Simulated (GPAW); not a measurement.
# Cu2O (Cuprite) (Pn-3m) in GPAW: notebook, part 2 of 2

GPAW 26.7.0. The steps go on from the part before.

**5. Band structure, PBE**

run.py reads:

```python
from ase.dft.bandgap import bandgap
from ase.io import read, write
from ase.units import GPa
from gpaw import GPAW, PW, setup_paths

setup_paths.insert(0, '.')

atoms = read('Cu2O.cif')

calc = GPAW(mode=PW(800),
            xc='PBE',
            kpts={'size': (5, 5, 5), 'gamma': True},
            occupations={'name': 'fermi-dirac', 'width': 0.05},
            nbands=51,
            convergence={'density': 1e-05, 'energy': 1e-05},
            maxiter=150,
            txt='gpaw.txt')
atoms.calc = calc
energy = atoms.get_potential_energy()
forces = atoms.get_forces()
stress = atoms.get_stress()
calc.write('gs.gpw')
write('result.traj', atoms)
print(f'Energy: {energy:.6f} eV')
print('Forces (eV/A):')
print(forces.round(4))
print('Stress (GPa):', (stress / GPa).round(3))
print('Fermi level:', round(calc.get_fermi_level(), 4), 'eV')
print(f'Gap: {bandgap(calc)[0]:.4f} eV, direct: {bandgap(calc, direct=True)[0]:.4f} eV')

path = atoms.cell.bandpath('GXMGRX,MR', npoints=80, eps=1e-4)
bs_calc = calc.fixed_density(kpts=path, symmetry='off', nbands=72,
                             convergence={'bands': 'CBM+6.0', 'eigenstates': 1e-6}, txt='bands.txt')
bs = bs_calc.band_structure()
bs.write('bs.json')
print(f'Gap on the path: {bandgap(bs_calc)[0]:.4f} eV')
```

Cu2O.cif reads:

```cif
data_Cu2O
_cell_length_a 4.26000000
_cell_length_b 4.26000000
_cell_length_c 4.26000000
_cell_angle_alpha 90.00000000
_cell_angle_beta 90.00000000
_cell_angle_gamma 90.00000000
_space_group_name_H-M_alt 'Pn-3m'
_space_group_name_Hall 'P 4n 2 3 -1n'
_space_group_IT_number 224
loop_
_space_group_symop_operation_xyz
'x,y,z'
'-y+1/2,x+1/2,z+1/2'
'-x,-y,z'
'y+1/2,-x+1/2,z+1/2'
'x,-y,-z'
'-y+1/2,-x+1/2,-z+1/2'
'-x,y,-z'
'y+1/2,x+1/2,-z+1/2'
'z,x,y'
'z+1/2,-y+1/2,x+1/2'
'z,-x,-y'
'z+1/2,y+1/2,-x+1/2'
'-z,x,-y'
'-z+1/2,-y+1/2,-x+1/2'
'-z,-x,y'
'-z+1/2,y+1/2,x+1/2'
'y,z,x'
'x+1/2,z+1/2,-y+1/2'
'-y,z,-x'
'-x+1/2,z+1/2,y+1/2'
'-y,-z,x'
'-x+1/2,-z+1/2,-y+1/2'
'y,-z,-x'
'x+1/2,-z+1/2,y+1/2'
'-x+1/2,-y+1/2,-z+1/2'
'y,-x,-z'
'x+1/2,y+1/2,-z+1/2'
'-y,x,-z'
'-x+1/2,y+1/2,z+1/2'
'y,x,z'
'x+1/2,-y+1/2,z+1/2'
'-y,-x,z'
'-z+1/2,-x+1/2,-y+1/2'
'-z,y,-x'
'-z+1/2,x+1/2,y+1/2'
'-z,-y,x'
'z+1/2,-x+1/2,y+1/2'
'z,y,x'
'z+1/2,x+1/2,-y+1/2'
'z,-y,-x'
'-y+1/2,-z+1/2,-x+1/2'
'-x,-z,y'
'y+1/2,-z+1/2,x+1/2'
'x,-z,-y'
'y+1/2,z+1/2,-x+1/2'
'x,z,y'
'-y+1/2,z+1/2,x+1/2'
'-x,z,-y'
loop_
_atom_site_label
_atom_site_type_symbol
_atom_site_symmetry_multiplicity
_atom_site_Wyckoff_symbol
_atom_site_fract_x
_atom_site_fract_y
_atom_site_fract_z
_atom_site_occupancy
Cu1 Cu 4 b 0.7500000000 0.2500000000 0.7500000000 1
O1 O 2 a 0.5000000000 0.5000000000 0.5000000000 1
```

Command:

```sh
gpaw-setup -f PBE Cu O
OMP_NUM_THREADS=1 python run.py
```

Hardware: 1 thread of Arm Neoverse V1, shared host.

Results (log left out):

```yaml
Free_energy: -27.4078 eV
Pressure: 5.4 GPa
Band_gap_on_the_k_mesh: 0.54 eV, direct
Band_gap_along_the_path: 0.54 eV, direct
```

Levels at the corners of the path, in eV from the valence-band top:
```tsv
point	band 24	band 25	band 26	band 27	band 28	band 29	band 30	band 31	band 32	band 33
Γ	-1.57	-1.57	0.00	0.00	0.00	0.54	1.23	1.23	7.94	7.94
X	-1.69	-1.20	-1.20	-0.39	-0.39	2.27	2.27	4.23	4.23	7.42
M	-1.48	-1.22	-1.22	-0.66	-0.66	1.92	1.92	3.86	3.86	6.81
Γ	-1.57	-1.57	0.00	0.00	0.00	0.54	1.23	1.23	7.94	7.94
R	-1.63	-0.98	-0.57	-0.57	-0.57	2.45	2.45	2.45	4.90	4.90
X	-1.69	-1.20	-1.20	-0.39	-0.39	2.27	2.27	4.23	4.23	7.42
M	-1.48	-1.22	-1.22	-0.66	-0.66	1.92	1.92	3.86	3.86	6.81
R	-1.63	-0.98	-0.57	-0.57	-0.57	2.45	2.45	2.45	4.90	4.90
```

Caveat: with these Cu and Au data sets, volumes or pressures lay over 1.5 % or 2 GPa off other programs in two to four cells of ten.

**6. Summary**

| task | level | potentials or basis | band path | band points | gap on the mesh (eV) |
| --- | --- | --- | --- | --- | --- |
| band structure | C09-vdW | GPAW PAW data sets (gpaw-data 1.2.1), pw | GXMGRX,MR | 60 | 0.57 |
| equation of state | RPBE | the program's PAW data sets (release 1.2.1) made for this functional, pw | - | - | - |
| equation of state | PBEint | PAW data sets generated in the run's folder for this functional, pw | - | - | - |
| band structure | PBE | PAW data sets generated in the run's folder for this functional, pw | GXMGRX,MR | 80 | 0.54 |

Alike in all rows: no spin polarisation; cell as given; k mesh 5 × 5 × 5; cutoff (eV) 800; smearing fermi-dirac 0.05 eV.

Caveats: with these Cu and Au data sets, volumes or pressures lay over 1.5 % or 2 GPa off other programs in two to four cells of ten (some runs); the run has no spin polarisation (some runs); the PAW data sets were made with another functional, which shifts forces and pressure a little (some runs).

Total energies depend on the potentials used, so only differences within one code and one set of settings carry meaning.

**7. Comparison with measurements**

Step 2. Measured gap of Cu2O: 2.17 eV (direct; quoted in “Importance of surface oxygen vacancies for ultrafast hot carrier relaxation and transport in Cu2O”, 2021, arxiv:2103.03167). This calculation gives 0.57 eV (-1.60 eV). So large a miss can be the level of theory's own, or it may mean another phase, state or a wrong row. The value is that of C09-vdW, without temperature or zero-point motion.

Step 4. A measured bulk modulus of Cu2O is 112 GPa (quoted in “Phonons, Nature of Bonding and Their Relation to Anomalous Thermal Expansion Behavior of M2O (M=Au, Ag, Cu)”, 2013, arxiv:1311.4701); the calculated 120 GPa misses it by +7.3 %. The fit is for a static lattice scaled at fixed shape and fixed fractional positions.

Step 5. Against the measured gap of Cu2O, 2.17 eV (direct; quoted in “Importance of surface oxygen vacancies for ultrafast hot carrier relaxation and transport in Cu2O”, 2021, arxiv:2103.03167), the calculated 0.54 eV is off by -1.63 eV. So large a miss can be the level of theory's own, or it may mean another phase, state or a wrong row. The value is that of PBE, without temperature or zero-point motion. Semilocal functionals fall short of measured gaps as a rule.
